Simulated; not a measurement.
Geometry optimisation: input, command and trajectory.

```yaml
crystal:
  lattice:
    - [2.0783329947, 1.1999261139, 7.4471325899]
    - [-2.0783329947, 1.1999261139, 7.4471325899]
    - [0.0, -2.3998522279, 7.4471325898]
  atoms:
    - { symbol: Tl, position: [0.5, 0.5, 0.5] }
    - { symbol: Bi, position: [0.0, 0.0, 0.0] }
    - { symbol: S, position: [0.2631764249, 0.2631764249, 0.2631764249] }
    - { symbol: S, position: [0.7368235751, 0.7368235751, 0.7368235751] }
basis:
  ecutwfc: 420
kpoints:
  mp_grid: { grid: [12, 12, 12] }
hamiltonian:
  xc: pbe
  dispersion: d3bj
scf:
  occupations: { method: gaussian, width: 0.02 }
output:
  forces: true
  stress: true
  eigenvalues: true
relax:
  adjacent_minimum: "off"
  f_tol: 0.005
  max_steps: 50
  cell: { stress_tol: 0.05 }
```

```bash
dft run input.yaml --threads 1 --pin off --max-ram 2560MiB --backend cpu --events-out ev --progress --plain --runs-dir out
```

The calculation used an electronic-structure code, DFT PBE+D3(BJ), scalar-relativistic, plane waves, PAW.

Of 6 frames 6 are shown, positions in Å and forces in eV/Å; the SCF threshold varies from step to step. Steps run on the plane waves of an earlier cell, with a Pulay correction in the pressure. The basis is chosen afresh for the last frame, the zero of the energies, and at times for earlier ones too; energy and pressure step there, also at an unchanged geometry.

```xyz
4
Lattice="2.0783 1.1999 7.4471 -2.0783 1.1999 7.4471 0.0000 -2.3999 7.4471" Properties=species:S:1:pos:R:3:forces:R:3 pbc="T T T" step=1 free_energy_over_end_meV_per_atom=5.39 pressure_GPa=-1.12
Tl    0.0000    0.0000   11.1707    0.0000    0.0000    0.0000
Bi    0.0000    0.0000    0.0000    0.0000    0.0000    0.0000
S     0.0000    0.0000    5.8797    0.0000    0.0000    0.1447
S     0.0000    0.0000   16.4617    0.0000    0.0000   -0.1447
4
Lattice="2.0536 1.1856 7.4049 -2.0536 1.1856 7.4049 0.0000 -2.3713 7.4049" Properties=species:S:1:pos:R:3:forces:R:3 pbc="T T T" step=2 free_energy_over_end_meV_per_atom=4.19 pressure_GPa=0.40
Tl    0.0000    0.0000   11.1073    0.0000    0.0000    0.0000
Bi    0.0000    0.0000    0.0000    0.0000    0.0000    0.0000
S     0.0000    0.0000    5.8797    0.0000    0.0000   -0.2848
S     0.0000    0.0000   16.3349    0.0000    0.0000    0.2848
4
Lattice="2.0454 1.1809 7.3869 -2.0454 1.1809 7.3869 0.0000 -2.3618 7.3869" Properties=species:S:1:pos:R:3:forces:R:3 pbc="T T T" step=3 free_energy_over_end_meV_per_atom=0.29 pressure_GPa=0.02
Tl    0.0000    0.0000   11.0803    0.0000    0.0000    0.0000
Bi    0.0000    0.0000    0.0000    0.0000    0.0000    0.0000
S     0.0000    0.0000    5.8215    0.0000    0.0000   -0.0780
S     0.0000    0.0000   16.3391    0.0000    0.0000    0.0780
4
Lattice="2.0426 1.1793 7.3318 -2.0426 1.1793 7.3318 0.0000 -2.3586 7.3318" Properties=species:S:1:pos:R:3:forces:R:3 pbc="T T T" step=4 free_energy_over_end_meV_per_atom=-0.03 pressure_GPa=0.22
Tl    0.0000    0.0000   10.9978    0.0000    0.0000    0.0000
Bi    0.0000    0.0000    0.0000    0.0000    0.0000    0.0000
S     0.0000    0.0000    5.7540    0.0000    0.0000    0.0263
S     0.0000    0.0000   16.2415    0.0000    0.0000   -0.0263
4
Lattice="2.0491 1.1830 7.3249 -2.0491 1.1830 7.3249 0.0000 -2.3661 7.3249" Properties=species:S:1:pos:R:3:forces:R:3 pbc="T T T" step=5 free_energy_over_end_meV_per_atom=-0.20 pressure_GPa=0.01
Tl    0.0000    0.0000   10.9874    0.0000    0.0000    0.0000
Bi    0.0000    0.0000    0.0000    0.0000    0.0000    0.0000
S     0.0000    0.0000    5.7549    0.0000    0.0000    0.0032
S     0.0000    0.0000   16.2199    0.0000    0.0000   -0.0032
4
Lattice="2.0491 1.1830 7.3249 -2.0491 1.1830 7.3249 0.0000 -2.3661 7.3249" Properties=species:S:1:pos:R:3:forces:R:3 pbc="T T T" step=6 free_energy_over_end_meV_per_atom=0.00 pressure_GPa=0.01
Tl    0.0000    0.0000   10.9874    0.0000    0.0000    0.0000
Bi    0.0000    0.0000    0.0000    0.0000    0.0000    0.0000
S     0.0000    0.0000    5.7549    0.0000    0.0000    0.0031
S     0.0000    0.0000   16.2199    0.0000    0.0000   -0.0031
```

The run took 80 s on 1 thread of Intel(R) Xeon(R) 6975P-C (Granite Rapids), on a shared host, peak memory 0.7 GiB.

Spin–orbit coupling is left out, which can shift energies with elements as heavy as these. An atom lies near a switch of its D3 coefficient C6 between reference coordination numbers, so the dispersion energy changes steeply there and can make or shift the minimum.